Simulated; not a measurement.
## YbB6: the effect of functional

The system is YbB6.

```
Yb B
1.0
     4.14440    0.00000    0.00000
     0.00000    4.14440    0.00000
     0.00000    0.00000    4.14440
Yb B
1 6
Direct
  0.00000 0.00000 0.00000
  0.50000 0.50000 0.79300
  0.50000 0.50000 0.20700
  0.50000 0.79300 0.50000
  0.79300 0.50000 0.50000
  0.50000 0.20700 0.50000
  0.20700 0.50000 0.50000
```

Alike in all runs:

| Quantity | Value |
| --- | --- |
| Program | unnamed code |
| Task | band structure |
| Potentials or basis | built-in PAW |
| k mesh | 6 × 6 × 6 |
| Occupations | fermi-dirac, width 0.05 eV |
| Spin | collinear spin, ferromagnetic start |
| Starting moments | [1.0, 0.0, 0.0, 0.0, 0.0, 0.0, 0.0] μB |

Task: One run gave: pressure -7.4 GPa; largest force 1.41 eV/Å. Which functional did it use?
A. r2SCAN
B. LDA
C. PBEsol

Result: B.

```csv
functional,cutoff,pressure (GPa),largest force (eV/Å)
r2SCAN,500 eV,-1.6,1.58
LDA,420 eV,-7.4,1.41
PBEsol,420 eV,-2.9,1.62
```

Caveats: the PAW data sets come from PBE, with cores solved anew for the run's functional, which leaves a small shift of forces and pressure; forces of over 1 eV/Å show positions far from the minimum, so gaps and moduli don't describe the material at rest; the magnetic or orbital state may not be the lowest (some runs).

Not every run made on this cell is shown here.

Wall-clock times with 7 atoms in the input: LDA band structure, 4.7 s on 4 threads of Intel Xeon 6975P-C (Granite Rapids); r2SCAN band structure, 7.2 s on 4 threads of Intel Xeon 6975P-C (Granite Rapids); PBEsol band structure, 8.7 s on 4 threads of Arm Neoverse V1. This isn't a like-for-like benchmark. The hosts were shared with other jobs. The program was a development build.
